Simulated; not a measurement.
¹⁷⁹Hf nuclear quadrupole resonance in Y2HfO5

Cell: a computed structure from the Materials Project (it need not be an observed phase), taken as it stands.

Space group Cmcm (No. 63); a = 4.0818, b = 11.1742, c = 10.8072 Å.

| site | Wyckoff | site symmetry | x | y | z |
| --- | --- | --- | --- | --- | --- |
| Y | 8f | m.. | 0.5000 | 0.6394 | 0.5665 |
| Hf | 4c | m2m | 0.5000 | 0.6767 | 0.2500 |
| O7 | 8f | m.. | 0.5000 | 0.5487 | 0.1194 |
| O8 | 8f | m.. | 0.5000 | 0.7905 | 0.4118 |
| O11 | 4c | m2m | 0.5000 | 0.7664 | 0.7500 |

One atom of each set is listed; the run and its k-mesh use a cell of 16 atoms with edges of 5.95, 5.95, 10.81 Å.

The numbers come from a DFT calculation (PBE, plane waves and PAW, scalar-relativistic, 420 eV cutoff, Γ-centred 6×6×3 k-points, Fermi–Dirac smearing 0.02 eV).

¹⁷⁹Hf: I = 9/2, Q = 3793 mb (year-2017 value). Static lattice, zero field.

Task: Predict the zero-field ¹⁷⁹Hf lines of each site.

Result: For I = 9/2 and η = 0 the lines are |C_Q|/24 times 1, 2, 3 and 4; η shifts the lowest up most. At large η the states mix, and weaker lines appear at sums of the main ones; lines under 5 % of the strongest are left out.

```tsv
site	atoms	V_zz (10²¹ V/m²)	C_Q (MHz)	η	line frequencies (MHz)
Hf	2	20.8	1907	0.97	193.8, 199.5, 284.6, 292.2, 393.3
```

Task: And for 177Hf (I = 7/2, Q = 3365 mb) on Hf?

Result: C_Q scales with Q to 1692 MHz, with lines at 226.5, 316.7, 325.8 MHz.

The largest force is 0.4 eV/Å, so the atoms aren't at the calculated equilibrium and relaxing them would move these values. Without spin–orbit coupling the gradients at and beside Hf can be off by some per cent, at some sites by more.

Time and hardware: the run behind this (16 atoms in its input) took 58 s on one thread of Intel Xeon Platinum 8375C (Ice Lake). Command: `dft run input.yaml --threads 1 --pin off --max-ram 2560MiB --backend cpu --events-out ev --progress --plain --runs-dir out`. The host was shared, so the time is rough. The program was a development build.
